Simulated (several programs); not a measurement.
# Many methods on one cell: MgZn2O3 (P-3m1)

MgZn2O3 (P-3m1) from a database structure, relaxed with r2SCAN in the unnamed code, was computed with several methods. The symmetry is P-3m1 (No. 164, trigonal); a = 3.006 Å, c = 7.343 Å in the conventional setting, 9.58 Å³ an atom. Mg has 6 O at 2.10 Å; Zn has 6 O at 2.13–2.14 Å; O has 3 Mg at 2.10 Å and 3 Zn at 2.14 Å; O has 6 Zn at 2.13 Å. Calculated for a static, non-magnetic cell.

```xyz
6
Lattice="3.0057 0.0000 0.0000 -1.5029 2.6030 0.0000 0.0000 0.0000 7.3429" Properties=species:S:1:pos:R:3 pbc="T T T"
Mg    0.0000    0.0000    0.0000
Zn    0.0000    1.7353    4.9072
Zn    1.5029    0.8677    2.4357
O     0.0000    1.7353    1.1849
O     1.5029    0.8677    6.1580
O     0.0000    0.0000    3.6715
```

Gaps and times are for a single point on this cell; volume and bulk modulus come from each method's own relaxation or energy curve at fixed shape, which is too stiff where a cell has free coordinates or axes. Times are rough, from shared hosts (Arm Neoverse V2; Intel Xeon 6975P-C), and each method has its own mesh and cell size. A double dagger marks a value from a curve with shape and coordinates held. Gaps from k meshes are read at a limited set of points (mesh, symmetry points, PBE's band edges), so each method's own least gap may be somewhat smaller. Minimal bases can be far off for gaps. Times of the plane-wave rungs are withheld (a dash), since they come from other jobs, hosts and meshes; the meshes of hybrids and Hartree-Fock don't converge their gaps to the digits shown. GLLB-SC's gap includes the derivative discontinuity. d marks a direct gap, i an indirect one (no mark: not told apart), a dash a value that wasn't computed or didn't pass its checks.

| method | kind | gap (eV) | own volume (Å³/atom) | bulk modulus (GPa) | atoms computed | processor time |
| --- | --- | --- | --- | --- | --- | --- |
| PBEsol | semilocal | – | 9.58 | – | 6 | – |
| light PBE (260 eV, its own mesh) | light plane-wave | 1.94 d | – | – | 6 | 1.3 s |
| LDA | semilocal | 1.92 d | 9.23 | – | 6 | – |
| PBE | semilocal | 1.97 d | 9.97 | 160‡ | 6 | – |
| r2SCAN | semilocal | 2.62 d | 9.58 | 184‡ | 6 | – |
| PBE/SZV (CP2K) | small basis | 1.13 d | – | – | 6 | – |
| GLLB-SC (GPAW) | model potential | 3.59 | – | – | 6 | – |
| LC-ωPBE | hybrid | 9.11 d | – | – | 6 | – |
| PBE/DZVP (CP2K) | small basis | 1.90 d | – | – | 6 | – |
| HSE06 | hybrid | 3.76 d | – | – | 6 | – |
| PBE0 | hybrid | 4.48 d | – | – | 6 | – |
| DDH-PBE0 | hybrid | 4.21 d | – | – | 6 | – |

Against HSE06 (3.76 eV) the nearest gap at the points sampled is that of GLLB-SC (GPAW) (-0.17 eV) and the farthest that of LC-ωPBE (+5.35 eV). HSE06 is only a yardstick of convenience, and nearness to it can be luck.

Volumes against r2SCAN's: PBEsol +0.1 %, LDA -3.6 %, PBE +4.2 %.
